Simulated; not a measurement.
## BiPd: do energies and stresses tell the same story?

The calculation used DFT PBEsol, scalar-relativistic, plane waves, PAW.

Plane waves to 420 eV, a k mesh through Γ of 12×12×8 on the computed 4-atom cell and Gaussian smearing (0.10 eV); no spin polarisation.

Relaxed cell: P6_3/mmc, a = 4.255 Å, b = 4.255 Å, c = 5.643 Å, α = 90.00°, β = 90.00°, γ = 120.00°, 4 atoms in the primitive cell. Whether it is the stable form of this composition wasn't checked.

Energies at zero smearing and pressures from the stress tensor, at volumes with shape and atoms relaxed:
```json
{"V (Å³/atom)": "20.786", "E − E(first) (meV/atom)": "0.00", "P (GPa)": "7.59"}
{"V (Å³/atom)": "21.450", "E − E(first) (meV/atom)": "-22.60", "P (GPa)": "3.45"}
{"V (Å³/atom)": "22.113", "E − E(first) (meV/atom)": "-29.56", "P (GPa)": "0.00"}
{"V (Å³/atom)": "22.777", "E − E(first) (meV/atom)": "-23.40", "P (GPa)": "-2.90"}
{"V (Å³/atom)": "23.440", "E − E(first) (meV/atom)": "-6.22", "P (GPa)": "-5.32"}
```

**Question.** Check P = −dE/dV between neighbouring volumes, and get the bulk modulus from the pressures alone.

**Answer.** With 1 eV/Å³ = 160.2 GPa:
| middle V (Å³/atom) | −ΔE/ΔV (GPa) | mean P (GPa) |
| --- | --- | --- |
| 21.118 | 5.459 | 5.521 |
| 21.781 | 1.681 | 1.723 |
| 22.445 | -1.488 | -1.453 |
| 23.108 | -4.151 | -4.111 |

The two differ by 0.06 GPa at most. The mean of two end pressures misses the average over a step by about ΔV² P″/12, up to 0.06 GPa here; with that taken off 0.01 GPa remains. Around V = 22.113 Å³/atom, the two neighbours give B = −V ΔP/ΔV = 22.113 × 6.35 / 1.327 = 105.9 GPa, against B0 = 105.4 GPa from the Birch–Murnaghan fit of the energies.

Spin–orbit coupling is left out, which can shift energies with elements as heavy as these.

Wall times with 4 atoms in the input, where recorded: PBEsol fixed-volume relaxation (4 runs), 29 to 37 s each; PBEsol single point, 75 s; PBEsol cell relaxation, 77 s. They ran on one thread of Arm Neoverse V2. Launch command: `dft run input.yaml --threads 1 --pin off --max-ram 2560MiB --backend cpu --events-out ev --progress --plain --runs-dir out`. The times give a sense of scale, and aren't a controlled comparison. The hosts were shared, and the program was a development build.
